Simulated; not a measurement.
# Field gradients at the nuclei in SiO2

The cell is a Materials Project structure (computed, not necessarily an observed phase), taken as it stands.

Space group P2_1 (No. 4); a = 5.1868, b = 8.4647, c = 5.2265 Å, β = 119.22°.

```csv
site,Wyckoff,site symmetry,x,y,z
Si1,2a,1,0.6224,0.9388,0.3524
Si3,2a,1,0.2891,0.0636,0.6857
O5,2a,1,0.9386,0.0266,0.5291
O7,2a,1,0.4408,0.0122,0.0264
O8,2a,1,0.5637,0.4651,0.4762
O9,2a,1,0.3335,0.2511,0.6660
```

One atom of each set is listed.

All values are calculated (DFT, PBE, plane waves and PAW, scalar-relativistic, 420 eV cutoff, Γ-centred 5×3×5 k-points, Fermi–Dirac smearing 0.02 eV), not measured.

C_Q = eQV_zz/h, which is 24.18 MHz for Q = 1 b and V_zz = 10²¹ V/m²; η = (V_xx − V_yy)/V_zz.

¹⁷O: I = 5/2, Q = -25.58 mb. Q values from Pyykkö, Mol. Phys. 116, 1328 (2018).

Q: Which values are expected at the nuclei?

A: 

| site | atoms | first shell | V_xx, V_yy, V_zz (10²¹ V/m²) | η | C_Q (MHz) |
| --- | --- | --- | --- | --- | --- |
| Si1 | 2 | 4 O at 1.61–1.62 Å | -0.099, -0.14, 0.23 | 0.16 | – |
| Si3 | 2 | 4 O at 1.61–1.62 Å | -0.059, -0.14, 0.20 | 0.42 | – |
| O5 | 2 | 2 Si at 1.62 Å, angle 162° | -4.96, -5.51, 10.47 | 0.05 | -6.48 |
| O7 | 2 | 2 Si at 1.62 Å, angle 170° | -5.21, -5.42, 10.64 | 0.02 | -6.58 |
| O8 | 2 | 2 Si at 1.62 Å, angle 157° | -4.72, -5.57, 10.29 | 0.08 | -6.36 |
| O9 | 2 | 2 Si at 1.61 Å, angle 180° | -5.32, -5.36, 10.68 | 0.00 | -6.60 |

At O5, O7, O8 and O9 V_zz points along the line of its two bonds (within 1°) in each case.

Si has no stable isotope with a ground-state quadrupole moment in the table, so no C_Q is given.

Timing: a run of the calculation behind this (12 atoms in its input) took 20 s of wall time on one thread of Intel Xeon Platinum 8375C (Ice Lake), with a peak memory of 0.53 GiB. Command: `dft run input.yaml --threads 1 --pin off --max-ram 2560MiB --backend cpu --events-out ev --progress --plain --runs-dir out`. The host was shared with other jobs. The program was a development build.
